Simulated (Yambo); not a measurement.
Here is a Yambo 5.3.0 calculation.

The input g0w00.in:

```
gw0
dyson
el_el_corr
rim_cut
HF_and_locXC
ppa
em1d
RandQpts= 1000000
RandGvec= 50 RL
EXXRLvcs= 44 Ry
VXCRLvcs= 44 Ry
Chimod= "HARTREE"
% BndsRnXp
 1 | 248 |
%
NGsBlkXp= 6 Ry
% LongDrXp
 1 | 1 | 1 |
%
PPAPntXp= 27.21138 eV
% GbndRnge
 1 | 248 |
%
GTermKind= "BG"
DysSolver= "n"
ExtendOut
% QPkrange
 1 | 1 | 5 | 12 |
 13 | 13 | 5 | 12 |
%
```

scf.in

```
&CONTROL
  calculation = 'scf'
  prefix = 'pwscf'
  outdir = './tmp'
  pseudo_dir = './pseudo'
/
&SYSTEM
  ibrav = 0
  nat = 2
  ntyp = 2
  ecutwfc = 44
  nbnd = 18
  occupations = 'smearing'
  smearing = 'fd'
  degauss = 0.00367493
  noncolin = .true.
  lspinorb = .true.
  force_symmorphic = .true.
/
&ELECTRONS
  conv_thr = 4d-10
  electron_maxstep = 120
  mixing_beta = 0.5
/
ATOMIC_SPECIES
P     30.9738 P.upf
Al    26.9815 Al.upf
CELL_PARAMETERS angstrom
   0.0000000000    2.7255000000    2.7255000000
   2.7255000000    0.0000000000    2.7255000000
   2.7255000000    2.7255000000    0.0000000000
ATOMIC_POSITIONS crystal
P      0.7500000000    0.7500000000    0.7500000000
Al     0.0000000000    0.0000000000    0.0000000000
K_POINTS automatic
8 8 8 0 0 0
```

Contents of nscf.in:

```
&CONTROL
  calculation = 'nscf'
  prefix = 'pwscf'
  outdir = './tmp'
  pseudo_dir = './pseudo'
/
&SYSTEM
  ibrav = 0
  nat = 2
  ntyp = 2
  ecutwfc = 44
  nbnd = 248
  occupations = 'fixed'
  noncolin = .true.
  lspinorb = .true.
  force_symmorphic = .true.
/
&ELECTRONS
  conv_thr = 1d-08
  diago_full_acc = .true.
  diago_thr_init = 1d-06
/
ATOMIC_SPECIES
P     30.9738 P.upf
Al    26.9815 Al.upf
CELL_PARAMETERS angstrom
   0.0000000000    2.7255000000    2.7255000000
   2.7255000000    0.0000000000    2.7255000000
   2.7255000000    2.7255000000    0.0000000000
ATOMIC_POSITIONS crystal
P      0.7500000000    0.7500000000    0.7500000000
Al     0.0000000000    0.0000000000    0.0000000000
K_POINTS automatic
6 6 6 0 0 0
```

Potentials or basis: PseudoDojo 0.4 FR PBE standard.

Launch:

```sh
$ OMP_NUM_THREADS=1 pw.x -in scf.in > scf.out
$ OMP_NUM_THREADS=1 pw.x -in nscf.in > nscf.out
$ cd tmp/pwscf.save; p2y; mv SAVE ../..; cd ../..
$ OMP_NUM_THREADS=1 yambo
$ OMP_NUM_THREADS=1 yambo -F g0w00.in -J g0w00 -C g0w00_out
```

Question: Predict the quasiparticle gap.

Answer: 2.28 eV.

Question: Predict the least direct quasiparticle gap.

Answer: 4.20 eV.

Question: What does it give for the quasiparticle gap at Γ?

Answer: 4.20 eV.

Question: What does it give for the band gap on the k mesh, mean-field level?

Answer: 1.55 eV, indirect (least direct gap 3.31 eV).

Question: What does it give for the band gap of the same states before the correction?

Answer: 1.55 eV.

Quasiparticle terms (eV):
```
                k point  band  Kohn-Sham level     Vxc      Σx     Σc     Z  result
  (0.000, 0.000, 0.000)     5             0.00  -11.90  -13.99   1.14  0.77   -0.74
  (0.000, 0.000, 0.000)     6             0.00  -11.90  -13.99   1.13  0.77   -0.74
  (0.000, 0.000, 0.000)     7             0.00  -11.90  -13.99   1.14  0.77   -0.74
  (0.000, 0.000, 0.000)     8             0.00  -11.90  -13.99   1.14  0.77   -0.74
  (0.000, 0.000, 0.000)     9             3.31  -10.08   -5.71  -4.16  0.79    3.47
  (0.000, 0.000, 0.000)    10             3.31  -10.08   -5.71  -4.16  0.79    3.47
  (0.000, 0.000, 0.000)    11             4.53   -9.56   -5.05  -4.27  0.78    4.71
  (0.000, 0.000, 0.000)    12             4.53   -9.56   -5.05  -4.27  0.78    4.71
(0.000, -0.500, -0.500)     5            -2.14  -10.98  -14.00   1.88  0.76   -3.02
(0.000, -0.500, -0.500)     6            -2.14  -10.98  -14.00   1.88  0.76   -3.02
(0.000, -0.500, -0.500)     7            -2.13  -10.97  -13.98   1.87  0.76   -3.00
(0.000, -0.500, -0.500)     8            -2.13  -10.97  -13.98   1.87  0.76   -3.00
(0.000, -0.500, -0.500)     9             1.55   -8.31   -4.69  -3.62  0.80    1.54
(0.000, -0.500, -0.500)    10             1.55   -8.31   -4.69  -3.62  0.80    1.54
(0.000, -0.500, -0.500)    11             2.45   -9.02   -5.13  -3.73  0.80    2.58
(0.000, -0.500, -0.500)    12             2.45   -9.02   -5.13  -3.73  0.80    2.58
```

Caveat: this version prints the column dSc/dw multiplied by 27.2; the terminator is approximate in this version, by hundredths of an eV.

**The experiment to reproduce.**

A printed reference work, data compilation reports, for a bulk crystal of AlP at 4.2 K: band gap 2.505 eV (indirect).

Against the measured gap of AlP, 2.505 eV (indirect; 4.2 K; a printed reference work, data compilation), the calculated 2.28 eV is off by -0.22 eV. The value is that of G0W0 on PBE, without temperature or zero-point motion.

Time and hardware: the Yambo run behind this (2 atoms in its input) took 22 min of wall time on one thread of Arm Neoverse V2. The host was shared with other jobs. The ground-state run before it isn't counted.
